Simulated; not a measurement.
**ZnO: element swaps in one structure**

The task here is to estimate one member of a computed series from the others.

Method: DFT r2SCAN, scalar-relativistic, plane waves, PAW.

## The system as given

It takes space group P6_3mc (No. 186, hexagonal). The conventional cell has a = 3.235 Å, b = 3.235 Å, c = 5.212 Å, α = 90.00°, β = 90.00°, γ = 120.00°. Zn (site symmetry 3m) is surrounded by 4 O at 1.97 to 1.98 Å. O (site symmetry 3m) has 4 Zn at 1.97 to 1.98 Å as nearest neighbours.

As a file:

```
CELL_PARAMETERS angstrom
3.23487 0.00000 0.00000
-1.61743 2.80148 0.00000
0.00000 0.00000 5.21231
ATOMIC_POSITIONS crystal
Zn 0.66667 0.33333 0.50043
Zn 0.33333 0.66667 0.00043
O 0.66667 0.33333 0.87988
O 0.33333 0.66667 0.37988
```

It goes back to an entry of the Materials Project.

This cell was relaxed beforehand with the same method: volume 11.81 Å³/atom, gap on the mesh 1.24 eV.

The first run:

Input file input.yaml:

```yaml
crystal:
  lattice:
    - [4.0377449235, 0.0, 0.0]
    - [-2.0188724617, 3.4967896778, 0.0]
    - [0.0, 0.0, 6.5059769199]
  atoms:
    - { symbol: Cd, position: [0.6666666667, 0.3333333333, 0.5004294475] }
    - { symbol: Cd, position: [0.3333333333, 0.6666666667, 0.0004294475] }
    - { symbol: Se, position: [0.6666666667, 0.3333333333, 0.8798805525] }
    - { symbol: Se, position: [0.3333333333, 0.6666666667, 0.3798805525] }
basis:
  ecutwfc: 500
kpoints:
  mp_grid: { grid: [6, 6, 4] }
hamiltonian:
  xc: r2scan
scf:
  occupations: { method: gaussian, width: 0.1 }
output:
  forces: true
  stress: true
  eigenvalues: true
```

Started as:

```console
$ dft run input.yaml --threads 1 --pin off --max-ram 2560MiB --backend cpu --events-out ev --progress --plain --runs-dir out
```

Among the steps run: Quick check of gap, pressure and forces (CdSe); A loose first relaxation (CdSe); Relaxing cell and atoms (CdSe); Band edges over the zone (CdSe).

One of the session's tables, all rows but one given; the rest of the session is left out.

Lengths are those of the vectors of the cell that was run:

```
           swap  volume (Å³/atom)  a (Å)  b (Å)  c (Å)  ΔH_f (eV/atom)
           none             11.81  3.235  3.235  5.212          -1.637
         O → Se             22.76  4.000  4.000  6.570          -0.847
O → Te, Zn → Cd             35.29  4.634  4.634  7.589          -0.565
O → Se, Zn → Cd                 ?      ?      ?      ?               ?
```

**Question.** Estimate the row for O → Se, Zn → Cd.

**Answer.** volume (Å³/atom): 28.82; a (Å): 4.338; b (Å): 4.338; c (Å): 7.073; ΔH_f (eV/atom): -0.764. In the column «volume (Å³/atom)» it lies between O → Se (22.76) and O → Te, Zn → Cd (35.29).

Lengths are those of the computed cell. Rows of earlier swaps come from the sessions before.

Timing: 10 timed runs behind this (inputs of 4 atoms) needed 26 s to 2.8 min of wall time each (median 81 s), on one thread of Intel Xeon at 2.5 GHz (Skylake/Cascade Lake). Of these: r2SCAN single point, 26 s; r2SCAN cell relaxation (5 runs), 84 s to 2.8 min each. The times give a sense of scale, and aren't a controlled comparison. The hosts were shared with other jobs. The program was a development build.
